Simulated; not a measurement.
**CsCl: pressure against volume**

One table from this session's results is given with a row withheld; the runs are named, their logs left out.

Program: an electronic-structure code. Level of theory: DFT PBE, scalar-relativistic. These are calculated values, not measurements.

## Starting point

Symmetry: Fm-3m, No. 225, cubic system. Conventional cell: a = 7.020 Å, b = 7.020 Å, c = 7.020 Å, α = 90.00°, β = 90.00°, γ = 90.00°. Cs (site symmetry m-3m) has 6 Cl at 3.51 Å as nearest neighbours. Cl (site symmetry m-3m) has 6 Cs at 3.51 Å as nearest neighbours.

Structure file:

```xyz
2
Lattice="0.0000 3.5100 3.5100 3.5100 0.0000 3.5100 3.5100 3.5100 0.0000" Properties=species:S:1:pos:R:3 pbc="T T T"
Cs    0.0000    0.0000    0.0000
Cl    3.5100    3.5100    3.5100
```

Structure: COD 9008620, as refined from experiment and not relaxed.

Atoms are numbered in the order of the input: Cs1, Cl2.

The first run:

File input.yaml:

```yaml
crystal:
  lattice:
    - [0.0, 3.4504969794, 3.4504969794]
    - [3.4504969794, 0.0, 3.4504969794]
    - [3.4504969794, 3.4504969794, 0.0]
  atoms:
    - { symbol: Cs, position: [0.0, 0.0, 0.0] }
    - { symbol: Cl, position: [0.5, 0.5, 0.5] }
kpoints:
  mp_grid: { grid: [6, 6, 6] }
scf:
  occupations: { method: fermi_dirac, width: 0.02 }
hamiltonian:
  xc: pbe
  pseudopotentials: { kind: all_electron, lapw: { basis_error: 0.0005 } }
output:
  forces: true
  stress: true
  eigenvalues: true
```

Steps of the session up to this table: Volume × 0.95, LAPW; Volume × 0.95, PAW; Volume × 0.95, crystal datasets; Volume × 0.975, LAPW; Volume × 0.975, PAW; Volume × 1.025, LAPW; Volume × 1.025, PAW; Volume × 1.05, LAPW; Volume × 1.05, PAW; Volume × 1.05, crystal datasets.

One of the session's tables, all rows but one given; the rest of the session is left out.

| method | volume (Å³/atom) | pressure (GPa) | gap on the k mesh (eV) |
| --- | --- | --- | --- |
| LAPW | 41.081 | 1.12 | 5.03 |
| LAPW | 42.162 | 0.69 | 4.98 |
| LAPW | 43.244 | 0.32 | 4.91 |
| LAPW | 44.325 | 0.00 | 4.84 |
| LAPW | 45.406 | -0.28 | 4.77 |
| PAW | 41.081 | 1.12 | 5.04 |
| PAW | 42.162 | 0.69 | 4.98 |
| PAW | 43.244 | 0.32 | 4.91 |
| PAW | 44.325 | ? | ? |
| PAW | 45.406 | -0.28 | 4.77 |
| crystal datasets | 41.081 | 1.12 | 5.03 |
| crystal datasets | 43.244 | 0.32 | 4.91 |
| crystal datasets | 45.406 | -0.28 | 4.77 |

Estimate the missing values for PAW, 44.325.

As computed: pressure (GPa): -0.01; gap on the k mesh (eV): 4.84. In the column «pressure (GPa)» it lies between crystal datasets, 45.406 (-0.28) and LAPW, 44.325 (0.00).

To keep in mind: Warnings in the runs' records: gradients without spin orbit, crystal datasets made.

Run times: 13 timed runs behind this (inputs of 2 atoms) took 2.6 to 9.3 s of wall time each (median 2.9 s), on one thread (processor not recorded). The program was a development build.
